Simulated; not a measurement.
## NaAlGeO4: Quadrupolar parameters

The cell is a Materials Project structure (computed, not necessarily an observed phase).

Space group Pmc2_1 (No. 26); a = 2.8794, b = 10.4879, c = 8.9625 Å.

| site | Wyckoff | site symmetry | x | y | z |
| --- | --- | --- | --- | --- | --- |
| Na1 | 2b | m.. | 0.5000 | 0.0994 | 0.2569 |
| Na3 | 2a | m.. | 0.0000 | 0.4082 | 0.7406 |
| Al5 | 2b | m.. | 0.5000 | 0.8614 | 0.4346 |
| Al7 | 2b | m.. | 0.5000 | 0.3529 | 0.4218 |
| Ge9 | 2a | m.. | 0.0000 | 0.6378 | 0.5579 |
| Ge11 | 2a | m.. | 0.0000 | 0.1486 | 0.5845 |
| O13 | 2b | m.. | 0.5000 | 0.7331 | 0.1196 |
| O15 | 2a | m.. | 0.0000 | 0.7646 | 0.8913 |
| O17 | 2b | m.. | 0.5000 | 0.6742 | 0.4210 |
| O19 | 2a | m.. | 0.0000 | 0.8211 | 0.5700 |
| O21 | 2b | m.. | 0.5000 | 0.9644 | 0.0260 |
| O23 | 2a | m.. | 0.0000 | 0.5354 | 0.9786 |
| O25 | 2b | m.. | 0.5000 | 0.3973 | 0.2018 |
| O27 | 2a | m.. | 0.0000 | 0.1002 | 0.7954 |

One atom of each set is listed.

All values are calculated (DFT, r2SCAN, plane waves and PAW, scalar-relativistic, 500 eV cutoff, Γ-centred 7×2×3 k-points, Fermi–Dirac smearing 0.02 eV), not measured.

C_Q = eQV_zz/h, which is 24.18 MHz for Q = 1 b and V_zz = 10²¹ V/m²; η = (V_xx − V_yy)/V_zz.

²³Na: I = 3/2, Q = 104.0 mb; 27Al: I = 5/2, Q = 146.6 mb; Ge-73: I = 9/2, Q = -196.0 mb; O-17: I = 5/2, Q = -25.58 mb. Nuclear quadrupole moments: year-2017 set (Pyykkö).

```json
{"site": "Na1", "atoms": "2", "first shell": "8 O at 2.36–2.56 Å", "V_xx, V_yy, V_zz (10²¹ V/m²)": "0.23, 0.30, -0.53", "η": "0.14", "C_Q (MHz)": "-1.34"}
{"site": "Na3", "atoms": "2", "first shell": "8 O at 2.33–2.52 Å", "V_xx, V_yy, V_zz (10²¹ V/m²)": "0.20, 0.38, -0.57", "η": "0.32", "C_Q (MHz)": "-1.44"}
{"site": "Al5", "atoms": "2", "first shell": "6 O at 1.93–2.00 Å", "V_xx, V_yy, V_zz (10²¹ V/m²)": "-0.45, -1.02, 1.47", "η": "0.38", "C_Q (MHz)": "5.20"}
{"site": "Al7", "atoms": "2", "first shell": "6 O at 1.91–2.03 Å", "V_xx, V_yy, V_zz (10²¹ V/m²)": "-0.53, -1.37, 1.90", "η": "0.44", "C_Q (MHz)": "6.73"}
{"site": "Ge9", "atoms": "2", "first shell": "6 O at 1.93–1.97 Å", "V_xx, V_yy, V_zz (10²¹ V/m²)": "-0.40, -2.01, 2.41", "η": "0.67", "C_Q (MHz)": "-11.4"}
{"site": "Ge11", "atoms": "2", "first shell": "6 O at 1.93–1.96 Å", "V_xx, V_yy, V_zz (10²¹ V/m²)": "-0.018, -1.47, 1.49", "η": "0.98", "C_Q (MHz)": "-7.06"}
{"site": "O13", "atoms": "2", "first shell": "2 Ge at 1.93 Å, 1 Al at 1.99 Å, 2 Na at 2.33 Å", "V_xx, V_yy, V_zz (10²¹ V/m²)": "2.28, 5.48, -7.76", "η": "0.41", "C_Q (MHz)": "4.80"}
{"site": "O15", "atoms": "2", "first shell": "2 Al at 1.91 Å, 1 Ge at 1.96 Å, 2 Na at 2.36 Å", "V_xx, V_yy, V_zz (10²¹ V/m²)": "-0.94, -4.81, 5.75", "η": "0.67", "C_Q (MHz)": "-3.56"}
{"site": "O17", "atoms": "2", "first shell": "2 Ge at 1.93 Å, 1 Al at 1.97 Å, 2 Na at 2.33 Å", "V_xx, V_yy, V_zz (10²¹ V/m²)": "2.40, 4.75, -7.15", "η": "0.33", "C_Q (MHz)": "4.43"}
{"site": "O19", "atoms": "2", "first shell": "1 Ge at 1.93 Å, 2 Al at 1.93 Å, 2 Na at 2.36 Å", "V_xx, V_yy, V_zz (10²¹ V/m²)": "-1.66, -5.14, 6.80", "η": "0.51", "C_Q (MHz)": "-4.20"}
{"site": "O21", "atoms": "2", "first shell": "2 Ge at 1.94 Å, 1 Al at 2.00 Å; also 2 Na at 2.50–2.51 Å", "V_xx, V_yy, V_zz (10²¹ V/m²)": "3.62, 6.48, -10.09", "η": "0.28", "C_Q (MHz)": "6.24"}
{"site": "O23", "atoms": "2", "first shell": "2 Al at 1.92 Å, 1 Ge at 1.95 Å, 2 Na at 2.42–2.52 Å", "V_xx, V_yy, V_zz (10²¹ V/m²)": "-0.95, -6.88, 7.83", "η": "0.76", "C_Q (MHz)": "-4.84"}
{"site": "O25", "atoms": "2", "first shell": "2 Ge at 1.97 Å, 1 Al at 2.03 Å; also 3 Na at 2.52–3.16 Å", "V_xx, V_yy, V_zz (10²¹ V/m²)": "3.39, 6.13, -9.52", "η": "0.29", "C_Q (MHz)": "5.89"}
{"site": "O27", "atoms": "2", "first shell": "2 Al at 1.95 Å, 1 Ge at 1.96 Å; also 3 Na at 2.56–3.27 Å", "V_xx, V_yy, V_zz (10²¹ V/m²)": "-0.92, -6.51, 7.43", "η": "0.75", "C_Q (MHz)": "-4.60"}
```

At O21 and O25 V_zz stands upright on the plane through its three neighbours (within 11°) in each case.

At this cell the r2SCAN pressure is -8 GPa, so with r2SCAN the cell would shrink if it were relaxed. The entry's cell may itself be off. The largest force is 0.5 eV/Å, so the atoms aren't at the calculated equilibrium and relaxing them would move these values. With these PAW files V_zz is typically within 2 to 3 % of all-electron values, but misses above 10 % occur on Al. Where η is near 1 the sign of V_zz means little.

Cost: the run behind this (28 atoms in its input) took 3.2 min on one thread of Arm Neoverse V1. Launch command: `dft run input.yaml --threads 1 --pin off --max-ram 2560MiB --backend cpu --events-out ev --progress --plain --runs-dir out`. The host was shared, so the time is rough. The program was a development build.
